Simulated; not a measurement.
Theory: DFT PBE+D3(BJ), scalar-relativistic, plane waves, PAW. All cells share a 420 eV cutoff and Γ-centred k meshes spaced at most about 0.3 Å⁻¹ (about 0.25 or finer for metals, 2π included). Spin is collinear.

All energies are static (0 K, no zero-point motion).

Two forms of CrF2 were relaxed alike.

1. (parallel moments up to 3.2 μB)

```
Cr F
1.0
     3.34907    0.00000    0.00000
    -1.67453    2.90038    0.00000
     0.00000    0.00000    4.00861
Cr F
1 2
Direct
  0.00000 0.00000 0.50000
  0.33333 0.66667 0.71575
  0.66667 0.33333 0.28425
```

2. (parallel moments up to 3.1 μB)

```
Cr F
1.0
     3.60677    0.00000    0.00000
     0.00000    4.67229    0.00000
    -2.85399    0.00000    4.71883
Cr F
2 4
Direct
  0.00000 0.50000 0.50000
  0.00000 0.00000 0.00000
  0.24388 0.19824 0.79382
  0.75612 0.69824 0.70618
  0.24388 0.30176 0.29382
  0.75612 0.80176 0.20618
```

Task: Which would you expect to be lower, and how large is the difference?

Result: Cell 2 is lower, by 166 meV/atom. Cell 1 has space group P-3m1 (No. 164), 13.0 Å³/atom and no gap on its mesh; cell 2 has space group P2_1/c (No. 14), 13.3 Å³/atom and a gap of 0.83 eV. Counting F atoms around Cr (those within 1.25 times the shortest such distance or 1.15 times the sum of covalent radii), cell 1 has Cr 6 and cell 2 has Cr 4. In cell 1, around Cr lie 6 F at 2.12 Å; around F lie 3 Cr at 2.12 Å. In cell 2, around Cr lie 4 F at 1.98–1.99 Å and 2 F at 2.53 Å; F has 2 Cr at 1.98–1.99 Å and 1 Cr at 2.53 Å. Origin: cell 1, invented; cell 2, reached from a Materials Project cell.

Kohn–Sham gaps at this level usually fall short of measured ones. In such compounds of Cr a zero gap at this level may well be an artefact, since no Hubbard U is applied. The magnetic state reached may not be the lowest. Cells relaxed within their symmetry can be saddle points. Some structure types and database cells were kept out of the candidates from the start, so a known form may be missing.
